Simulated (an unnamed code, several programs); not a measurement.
KSnSb (started from an entry of an open crystallographic database), relaxed with r2SCAN in the unnamed code (plane waves, PAW): it is hexagonal, P6_3mc (No. 186); conventional cell a = 4.416 Å, c = 13.095 Å, 36.85 Å³ an atom. K is surrounded by 4 Sb at 3.56–4.06 Å and 3 Sn at 3.68 Å; Sn is surrounded by 3 Sb at 2.92 Å and 3 K at 3.68 Å; Sb is surrounded by 3 Sn at 2.92 Å and 4 K at 3.56–4.06 Å. The cell was then scaled with its shape and fractional coordinates held, which makes it stiffer than a relaxed compression. Spin-unpolarised throughout; all numbers are computed.

```csv
V (Å³/atom),E (meV/atom)
34.642,13.47
36.853,0.00
37.959,3.04
39.065,11.28
```

Problem. Pass a cubic E = c₀ + c₁u + c₂u² + c₃u³, with u = V − 37.130 Å³, through these points.

Solution. c₀ = 0.22, c₁ = +1.473, c₂ = 2.429, c₃ = -0.1220 (meV and Å³).

Problem. Where is the minimum, and what bulk modulus follows?

Solution. dE/du = 0 at u = -0.297, so V₀ = 36.83 Å³. B = V₀ d²E/dV² = 36.83 × (2c₂ + 6c₃u) = 36.83 × 5.075 = 187 meV/Å³, and 1 meV/Å³ is 0.16022 GPa: 30 GPa. A third-order Birch-Murnaghan fit to all five points gives 36.83 Å³ and 30 GPa.

Problem. Predict the energy and the pressure at the withheld volume, 35.748 Å³.

Solution. With u = -1.382: E ≈ 3.15 meV and P = −dE/dV ≈ +0.95 GPa. The run gives 3.11 meV and, from its stress, +0.95 GPa.

Time and hardware: 5 of the runs behind this (r2SCAN single point; inputs of 6 atoms) took 10 to 12 s of wall time each (median 11 s), on 2 threads of Arm Neoverse V2. Launch command: `dft run input.yaml --threads 2 --pin off --max-ram 3686MiB --backend cpu --events-out ev --progress --plain --runs-dir out`. The hosts were shared with other jobs. The unnamed code was a development build.
